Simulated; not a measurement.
## Gradients around a point defect in ZnSe with La replacing Zn

Defect: La replacing Zn, cell charge +1, 54 atoms; a supercell of ZnSe (zinc blende type, F-43m) built from a COD entry, with the ions relaxed around the defect (PBE).

```
La Zn Se
1.0
     0.00000    8.50140    8.50140
     8.50140    0.00000    8.50140
     8.50140    8.50140    0.00000
La Zn Se
1 26 27
Direct
  0.00000 0.00000 0.00000
  0.99786 0.99786 0.34262
  0.99786 0.99786 0.66167
  0.99786 0.34262 0.99786
  0.99883 0.33372 0.33372
  0.99786 0.34262 0.66167
  0.99786 0.66167 0.99786
  0.99786 0.66167 0.34262
  0.99912 0.66696 0.66696
  0.34262 0.99786 0.99786
  0.33372 0.99883 0.33372
  0.34262 0.99786 0.66167
  0.33372 0.33372 0.99883
  0.33372 0.33372 0.33372
  0.33406 0.33406 0.66594
  0.34262 0.66167 0.99786
  0.33406 0.66594 0.33406
  0.33406 0.66594 0.66594
  0.66167 0.99786 0.99786
  0.66167 0.99786 0.34262
  0.66696 0.99912 0.66696
  0.66167 0.34262 0.99786
  0.66594 0.33406 0.33406
  0.66594 0.33406 0.66594
  0.66696 0.66696 0.99912
  0.66594 0.66594 0.33406
  0.66696 0.66696 0.66696
  0.09528 0.09528 0.09528
  0.08415 0.08415 0.41585
  0.09528 0.09528 0.71417
  0.08415 0.41585 0.08415
  0.08415 0.41585 0.41585
  0.08378 0.41708 0.74957
  0.09528 0.71417 0.09528
  0.08378 0.74957 0.41708
  0.08378 0.74957 0.74957
  0.41585 0.08415 0.08415
  0.41585 0.08415 0.41585
  0.41708 0.08378 0.74957
  0.41585 0.41585 0.08415
  0.41672 0.41672 0.41672
  0.41672 0.41672 0.74983
  0.41708 0.74957 0.08378
  0.41672 0.74983 0.41672
  0.41708 0.74957 0.74957
  0.71417 0.09528 0.09528
  0.74957 0.08378 0.41708
  0.74957 0.08378 0.74957
  0.74957 0.41708 0.08378
  0.74983 0.41672 0.41672
  0.74957 0.41708 0.74957
  0.74957 0.74957 0.08378
  0.74957 0.74957 0.41708
  0.75000 0.75000 0.75000
```

Atom numbers follow the list; atoms alike are taken as one site, whose name carries the number of the first.

The defect sits at fractional position (0.0000, 0.0000, 0.0000).

All values are calculated (DFT, PBE, plane waves and PAW, scalar-relativistic, 420 eV cutoff, Γ-centred 2×2×2 k-points, Fermi–Dirac smearing 0.01 eV, cell charge +1), not measured.

V_zz is the principal component of the electric field gradient with the largest magnitude, η = (V_xx − V_yy)/V_zz and C_Q = eQV_zz/h.

Moments used: Q(139La) = 206.0 mb; Q(67Zn) = 122.0 mb. A dash for C_Q marks nuclei without such a moment.

**Question.** List the sites by distance from the defect with their parameters.

**Answer.** The run is not spin-polarised.

| site | atoms alike | distance (Å) | to the next image (Å) | V_zz (10²¹ V/m²) | η | C_Q (MHz) |
| --- | --- | --- | --- | --- | --- | --- |
| La | 1 | 0.00 | 12.02 | 0.00 | – | 0 |
| Se28 | 4 | 2.81 | 9.87 | -17.17 | 0.00 | – |
| Zn2 | 12 | 4.09 | 7.93 | 1.82 | 0.78 | 5.38 |
| Se33 | 12 | 4.71 | 8.38 | -0.85 | 0.90 | – |
| Zn15 | 6 | 5.68 | 8.96 | -0.37 | 0.97 | -1.10 |
| Se29 | 6 | 6.18 | 6.18 | -2.89 | 0.59 | – |
| Zn9 | 4 | 6.94 | 6.94 | -0.25 | 0.00 | -0.734 |
| Zn5 | 4 | 6.94 | 6.94 | -0.22 | 0.00 | -0.638 |
| Se54 | 1 | 7.36 | 7.36 | 0.00 | – | – |
| Se41 | 4 | 7.36 | 7.36 | -0.13 | 0.00 | – |

In the pure host every site is cubic and has no gradient, so all of these come from the defect and its images.

The impurity has 4 Se at 2.81 Å.

The defect repeats with the cell of 54 atoms, so it feels its images. Se29, Zn9, Zn5, Se54 and Se41 lie about as near to a second image as to the first, so V_zz and η there (zeros too) aren't those beside a lone defect. The relaxation keeps the site symmetry -43m of the start, so the impurity can't leave its site; a start off the site could end lower. A uniform background compensates the cell's charge. Without spin–orbit coupling (the program notes it for La) the gradients can shift by some per cent, and by up to a factor of two, as the program warns. Where η is near 1 the sign of V_zz means little.

A run of the calculation behind this (54 atoms in its input) took 2.8 min of wall time on 4 threads of Arm Neoverse V2, with a peak memory of 5.9 GiB. Command: `dft run input.yaml --threads 4 --pin off --max-ram 8192MiB --backend cpu --events-out ev --progress --plain --runs-dir out`. The machine was shared, and the program was a development build.
